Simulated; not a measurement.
Crystal: EuMg2Sb2.

```
Eu Sb Mg
1.0
     4.69500    0.00000    0.00000
    -2.34750    4.06599    0.00000
     0.00000    0.00000    7.72400
Eu Sb Mg
1 2 2
Direct
  0.00000 0.00000 0.00000
  0.33333 0.66667 0.25290
  0.66667 0.33333 0.74710
  0.66667 0.33333 0.36920
  0.33333 0.66667 0.63080
```

| Quantity | Value |
| --- | --- |
| Program | unnamed code |
| Task | relaxation of cell and atoms |
| Functional | PBEsol |
| Dispersion | D4 |
| Potentials or basis | built-in PAW |
| Cutoff | 420 eV (not typed: the program's choice for these potentials) |
| k mesh | 7 × 7 × 4 |
| Occupations | fermi-dirac, width 0.05 eV |
| Spin | collinear spin, ferromagnetic start |
| Starting moments | [7.0, 0.0, 0.0, 0.0, 0.0] μB |

At the start: volume 29.49 Å³/atom.

Problem. Where does the relaxation end?

Solution. It ends after 5 steps and the volume is 27.71 Å³/atom (-6.0 %); space group P-3m1 (No. 164, to 0.05 Å); moment 7.00 μB per cell.

The path:
```csv
step,energy change (eV),largest force (eV/Å),volume (Å³)
1,0.0000,0.1863,147.45
2,-0.0793,0.1356,137.59
3,-0.0851,0.0624,138.27
4,-0.0857,0.0043,138.54
5,-0.0837,0.0042,138.54
```

Final structure:
```
Eu Sb Mg
1.0
     4.64047    0.00000    0.00000
    -2.32024    4.01877    0.00000
     0.00000    0.00000    7.42904
Eu Sb Mg
1 2 2
Direct
  0.00000 0.00000 0.00000
  0.33333 0.66667 0.24466
  0.66667 0.33333 0.75534
  0.66667 0.33333 0.36658
  0.33333 0.66667 0.63342
```

Caveat: the plane-wave basis is chosen anew once the cell has moved, so the energies of steps on either side of that aren't comparable; a cell with one magnetic atom can't hold antiferromagnetic order, which such compounds often take; without U or exact exchange the f levels are misplaced, which can close gaps and shift moments and volumes; the PAW data sets come from PBE, with cores solved anew for the run's functional, which leaves a small shift of forces and pressure.

The PBEsol+D4 cell relaxation behind this (5 atoms in its input) took 45 s of wall time on 2 threads of Intel Xeon Platinum 8488C (Sapphire Rapids), with a peak memory of 0.69 GiB. Command: `dft run input.yaml --threads 2 --pin off --max-ram 5632MiB --backend cpu --events-out ev --progress --plain --runs-dir out`. The host was shared, and the program was a development build.
